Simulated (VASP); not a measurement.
The system is LuHg.

```xyz
2
Lattice="3.6070 0.0000 0.0000 0.0000 3.6070 0.0000 0.0000 0.0000 3.6070" Properties=species:S:1:pos:R:3 pbc="T T T"
Hg    0.0000    0.0000    0.0000
Lu    1.8035    1.8035    1.8035
```

| Quantity | Value |
| --- | --- |
| Program | VASP 6.6.1 |
| Task | single point |
| Functional | PBE |
| Potentials or basis | VASP PAW PBE potentials, release 64 (Hg, Lu) |
| Cutoff | 520 eV |
| k mesh | 7 × 7 × 7 |
| Occupations | fermi-dirac, width 0.05 eV |
| Spin | no spin polarisation |

On this cell: pressure 3.1 GPa; largest force zero by symmetry; band gap on the k mesh none (metal or under the smearing width).

The same run follows on a disturbed copy (atoms moved at random, drawn with an rms of 0.05 Å):

```xyz
2
Lattice="3.6070 0.0000 0.0000 0.0000 3.6070 0.0000 0.0000 0.0000 3.6070" Properties=species:S:1:pos:R:3 pbc="T T T"
Hg   -0.0430    0.0143   -0.0045
Lu    1.7646    1.8089    1.8064
```

Question: What changes?

Answer: The energy (extrapolated to zero smearing) moves by +0.1 meV/atom; pressure 3.1 GPa; largest force 0.037 eV/Å; band gap on the k mesh none (metal or under the smearing width).

Forces in eV/Å, atoms in the order of the input:
```
Hg   0.013 -0.027  0.022
Lu  -0.013  0.027 -0.022
```

Time and hardware: of two timed runs behind this (PBE single point; inputs of 2 atoms), the shorter needed 18 s of wall time and the longer 2 min, on one MPI rank of Intel Xeon Platinum 8488C (Sapphire Rapids). Launch command: `mpirun -np 1 vasp_std > vasp.out`. The hosts were shared with other jobs.
